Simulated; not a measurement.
Bands of Ga2Pt

```xyz
3
Lattice="0.0000 2.9555 2.9555 2.9555 0.0000 2.9555 2.9555 2.9555 0.0000" Properties=species:S:1:pos:R:3 pbc="T T T"
Ga    1.4777    1.4777    1.4777
Ga    4.4332    4.4332    4.4332
Pt    0.0000    0.0000    0.0000
```

Atoms are numbered in the order listed.

The cell comes from COD entry 9009033, which wasn't checked; take it as a given geometry.

Spin–orbit coupling is left out, though it moves levels of the heavy atoms by tenths of an eV or more.

These are results of DFT, PBE, all-electron LAPW, scalar-relativistic, not measurements.

Sampling and basis: a Γ-centred 12×12×12 k mesh, Fermi–Dirac smearing of 0.05 eV, basis error target 1 meV/atom, no spin polarisation.

Points in fractions of the reciprocal vectors of this cell: Γ (0, 0, 0), X (0.5, 0, 0.5), U (0.625, 0.25, 0.625), K (0.375, 0.375, 0.75), L (0.5, 0.5, 0.5), W (0.5, 0.25, 0.75). The path joins them by straight lines in the order Γ–X–U–K–Γ–L–W–X; legs that retrace an earlier one aren't tabulated. Energies are in eV from the Fermi level.

**Question.** Metal or insulator at this level of theory?

**Answer.** No gap opens: metallic or semimetallic.

**Question.** Tabulate bands 39 to 45, counted from the lowest band of the run, along the path.

**Answer.** 
| k (1/Å) | point | band 39 | band 40 | band 41 | band 42 | band 43 | band 44 | band 45 |
| --- | --- | --- | --- | --- | --- | --- | --- | --- |
| 0.00 | Γ | -3.36 | -3.36 | 0.13 | 5.20 | 5.20 | 5.20 | 5.21 |
| 0.27 |  | -3.52 | -3.33 | 0.56 | 2.80 | 2.80 | 3.20 | 5.35 |
| 0.53 |  | -3.98 | -3.26 | 0.17 | 0.69 | 0.69 | 1.31 | 4.57 |
| 0.80 |  | -4.04 | -3.19 | -2.16 | -1.01 | -1.01 | 1.77 | 4.28 |
| 1.06 | X | -3.56 | -3.16 | -2.90 | -1.87 | -1.87 | 1.91 | 4.23 |
| 1.16 |  | -3.52 | -3.22 | -3.05 | -1.86 | -1.77 | 2.03 | 4.34 |
| 1.25 |  | -3.42 | -3.40 | -3.34 | -1.87 | -1.51 | 2.29 | 4.69 |
| 1.34 |  | -3.66 | -3.48 | -3.24 | -1.93 | -1.15 | 2.56 | 5.31 |
| 1.44 | U | -3.74 | -3.60 | -3.00 | -2.04 | -0.72 | 2.77 | 6.16 |
| 1.60 |  | -3.79 | -3.43 | -2.93 | -2.16 | -0.61 | 3.35 | 6.23 |
| 1.76 |  | -3.80 | -3.25 | -2.98 | -2.23 | -0.63 | 4.41 | 4.91 |
| 1.93 |  | -3.79 | -3.43 | -2.93 | -2.16 | -0.61 | 3.35 | 6.23 |
| 2.09 | K | -3.74 | -3.60 | -3.00 | -2.04 | -0.72 | 2.77 | 6.16 |
| 2.37 |  | -3.78 | -3.72 | -2.42 | -1.90 | 0.86 | 3.30 | 5.44 |
| 2.65 |  | -3.69 | -3.28 | -1.00 | -0.39 | 2.69 | 3.50 | 4.06 |
| 2.94 |  | -3.47 | -3.37 | 0.48 | 2.01 | 3.07 | 4.46 | 5.23 |
| 3.22 | Γ | -3.36 | -3.36 | 0.13 | 5.20 | 5.20 | 5.20 | 5.21 |
| 3.45 |  | -3.40 | -3.40 | 0.38 | 2.58 | 3.93 | 3.93 | 5.62 |
| 3.68 |  | -3.44 | -3.44 | -0.81 | 2.07 | 2.67 | 2.67 | 4.83 |
| 3.91 |  | -3.35 | -3.35 | -2.67 | 1.67 | 1.67 | 2.75 | 4.28 |
| 4.14 | L | -3.43 | -3.25 | -3.25 | 1.26 | 1.26 | 3.01 | 4.10 |
| 4.33 |  | -3.55 | -3.28 | -3.23 | 0.30 | 0.93 | 3.08 | 4.71 |
| 4.51 |  | -3.96 | -3.28 | -3.14 | -1.12 | 0.14 | 3.59 | 4.90 |
| 4.70 |  | -3.80 | -3.25 | -2.98 | -2.23 | -0.63 | 4.41 | 4.91 |
| 4.89 | W | -3.55 | -3.07 | -2.88 | -2.88 | -0.96 | 4.91 | 4.91 |
| 5.02 |  | -3.55 | -3.15 | -3.07 | -2.56 | -1.03 | 3.74 | 6.04 |
| 5.16 |  | -3.55 | -3.37 | -3.07 | -2.24 | -1.26 | 2.80 | 5.06 |
| 5.29 |  | -3.51 | -3.37 | -3.04 | -1.97 | -1.61 | 2.15 | 4.44 |
| 5.42 | X | -3.56 | -3.16 | -2.90 | -1.87 | -1.87 | 1.91 | 4.23 |

Time and hardware: the run behind this (3 atoms in its input) took 1.7 min on one thread (processor not recorded). The program was a development build.
